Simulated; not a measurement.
A run of the program is set up as follows.

input.yaml

```yaml
crystal:
  lattice:
    - [-2.254859, 2.254859, 6.859903]
    - [2.254859, -2.254859, 6.859903]
    - [2.254859, 2.254859, -6.859903]
  atoms:
    - { symbol: Cu, position: [-0.001276, 0.000922, -0.008248] }
    - { symbol: Cl, position: [-0.001492, 0.509219, 0.510184] }
    - { symbol: Cl, position: [0.494981, 0.003719, 0.501764] }
kpoints:
  mp_grid: { grid: [8, 8, 8] }
scf:
  occupations: { method: fermi_dirac, width: 0.05 }
hamiltonian:
  xc: pbesol
  pseudopotentials: { kind: all_electron, lapw: { basis_error: 0.001 } }
output:
  forces: true
  stress: true
  eigenvalues: true
  populations: true
```

Potentials or basis: all-electron LAPW, scalar-relativistic.

The run is started by

```console
$ dft run input.yaml --threads 2 --pin off --max-ram 8192MiB --backend cpu --events-out ev --progress --plain --runs-dir out
```

Q: What does it give for the pressure?

A: -0.8 GPa.

Q: Predict the band gap on the k mesh.

A: None (metal or under the smearing width).

Q: What does it give for the largest force?

A: 0.509 eV/Å.

Forces in eV/Å, atoms in the order of the input:
```
Cu   0.445  0.041  0.009
Cl  -0.509 -0.004 -0.006
Cl   0.065 -0.037 -0.003
```

Caveat: an odd number of electrons without spin polarisation forces a metal; a magnetic or distorted state may lie lower; the run has no spin polarisation; semilocal functionals often make such compounds metallic where correlation or magnetic order opens a gap, which also shifts bond lengths.

The PBEsol single point behind this (3 atoms in its input) took 6.1 min of wall time on 2 threads of Arm Neoverse V1, with a peak memory of 1.8 GiB. The host was shared, and the program was a development build.
